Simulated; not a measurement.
A crystal relaxed with r2SCAN has space group I4_1/amd:1 (No. 141) and a = 6.796 Å, c = 5.954 Å.

```json
{"atom": "Lu", "site": "4a", "x": "0.0000", "y": "0.0000", "z": "0.0000"}
{"atom": "P", "site": "4b", "x": "0.5000", "y": "0.0000", "z": "0.2500"}
{"atom": "Xx", "site": "16h", "x": "0.0000", "y": "0.1766", "z": "0.3379"}
```

With r2SCAN the gap is 6.87 eV and direct, at Γ. With HSE06 the gap is 8.03 eV and direct, at Γ. Meshes: r2SCAN 6×6×6, HSE06 4×4×4. r2SCAN's ε∞ is 3.1 along x and y, 3.4 along z.

Q: Which element is Xx?
A. O
B. S
C. Se
D. Te

A: A. Xx is O: LuPO₄ (I4_1/amd) from a database of computed structures. Lu is surrounded by 8 O at 2.26–2.34 Å; P is surrounded by 4 O at 1.54 Å; O is surrounded by 1 P at 1.54 Å and 2 Lu at 2.26–2.34 Å.

Spin-unpolarised throughout; all numbers are computed.

The runs are scalar-relativistic, without spin-orbit coupling.

The meshes of the hybrids are coarse, so their gaps aren't converged to the digits shown.

For a response run the program warns that the ground state's bands aren't all converged, so ε∞ carries an extra error.

Cost: 7 timed runs behind this (inputs of 12 atoms) took 3.6 s to 2.5 min of wall time each (median 8.2 s), on one NVIDIA H100 GPU, with 2 threads of AMD EPYC 7R13 (Zen 3). Of these: r2SCAN single point, 3.6 s; HSE06 single point, 59 s. This isn't a like-for-like benchmark. The hosts were shared with other jobs. The program was a development build.
